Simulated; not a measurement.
Ta2C: field gradients against cell size

Reference cell: an entry of the Crystallography Open Database (COD), its atoms then relaxed with PBE in this cell.

```yaml
crystal:
  lattice:
    - [3.10590, 0.00000, 0.00000]
    - [-1.55295, 2.68979, 0.00000]
    - [0.00000, 0.00000, 4.94640]
  atoms:
    - { symbol: Ta, position: [0.33333, 0.66667, 0.25352] }
    - { symbol: Ta, position: [0.66667, 0.33333, 0.74648] }
    - { symbol: C, position: [0.00000, 0.00000, 0.00000] }
```

Atom numbers follow the list; atoms alike are taken as one site, whose name carries the number of the first.

Level of theory: DFT, PBE, plane waves and PAW, scalar-relativistic, 420 eV cutoff, Γ-centred 17×17×10 k-points, Fermi–Dirac smearing 0.05 eV.

The cell is scaled uniformly, and the ions relax again at each size. Sites with gradients under 0.05 are left out.

```json
{"V/V₀": "0.94", "Ta V_zz (η)": "?"}
{"V/V₀": "0.96", "Ta V_zz (η)": "-8.84 (0.00)"}
{"V/V₀": "0.98", "Ta V_zz (η)": "-8.65 (0.00)"}
{"V/V₀": "1.00", "Ta V_zz (η)": "-8.42 (0.00)"}
{"V/V₀": "1.02", "Ta V_zz (η)": "-8.18 (0.00)"}
{"V/V₀": "1.04", "Ta V_zz (η)": "-7.92 (0.00)"}
{"V/V₀": "1.06", "Ta V_zz (η)": "-7.65 (0.00)"}
```

(1) Fill in the row for V/V₀ = 0.94 (V_zz in 10²¹ V/m²).

The run finds no gap above 0.1 eV (a metal, or nearly one), so the gradients can move by 10 % or more with the k-mesh. Without spin–orbit coupling the gradients at and beside Ta can be off by some per cent, at some sites by more. With these PAW files V_zz is typically within 2 to 3 % of all-electron values, but misses above 10 % occur on Ta.

## Answers

(1) Ta: -9.02 (0.00). Worked for Ta: a power law through the other 6 rows, |V_zz| = 8.38 × (V/V₀)^-1.46, gives 9.17 at V/V₀ = 0.94, against 9.02 from the run (+1.6 %). Logarithmic slopes d ln|V_zz|/d ln V over the series: Ta -1.4. Point charges on a uniformly scaled lattice would give −1; atoms that shift within the cell as it changes, and charge that moves in the bonds, make the difference.

Cost: 7 timed runs behind this (inputs of 3 atoms) needed 32 to 48 s of wall time each (median 40 s), on one thread of Intel Xeon Platinum 8259CL (Skylake/Cascade Lake). Launch command: `dft run input.yaml --threads 1 --pin off --max-ram 3072MiB --backend cpu --events-out ev --progress --plain --runs-dir out`. The hosts were shared with other jobs. The program was a development build.
